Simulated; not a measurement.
# Ac under changes of volume

One of the cells (38.201 Å³/atom); the others are scaled copies at fixed shape and fractional positions:

```xyz
1
Lattice="0.0000 2.6731 2.6731 2.6731 0.0000 2.6731 2.6731 2.6731 0.0000" Properties=species:S:1:pos:R:3 pbc="T T T"
Ac    0.0000    0.0000    0.0000
```

```yaml
Program: an electronic-structure code
Functional: LDA
Potentials_or_basis: all-electron LAPW, scalar-relativistic
Cutoff: 114 eV (chosen from the basis error)
Basis_error_allowed: 0.001 eV/atom
k_mesh: 9 × 9 × 9
Occupations: methfessel-paxton, width 0.1 eV
Spin: no spin polarisation
Hubbard_terms: Ac f U = 5 eV
```

```tsv
volume (Å³/atom)	energy over the lowest point (meV/atom)	pressure (GPa)
35.953	170.58	9.8
36.702	127.59	8.7
37.451	89.17	7.7
38.201	55.09	6.8
38.950	?	?
39.699	0.00	4.9
```

Q: What does the run at 38.950 Å³/atom give?

A: Energy over the lowest point 25.34 meV/atom; pressure 5.8 GPa.

Worked out: A Birch-Murnaghan fit of order 3 (a polynomial in V^(-2/3)) to the other rows has no minimum within the range. It gives 25.44 meV/atom at 38.950 Å³/atom, against the run's 25.34, and -dE/dV = 5.9 GPa, against 5.8.

Energies are extrapolated to zero smearing.

Caveats: U is the effective U less J, on atomic orbitals that reach past the spheres; U without spin polarisation on a metal has little footing; the U is typed as a test and isn't derived for this compound.

Cost: 6 timed runs behind this (LDA+U single point) took 2.8 to 4.2 s of wall time each (median 3.3 s), on 2 threads of Intel Xeon Platinum 8259CL (Skylake/Cascade Lake). Launch command: `dft run input.yaml --threads 2 --pin off --max-ram 5120MiB --backend cpu --events-out ev --progress --plain --runs-dir out`. The hosts were shared with other jobs. The program was a development build.
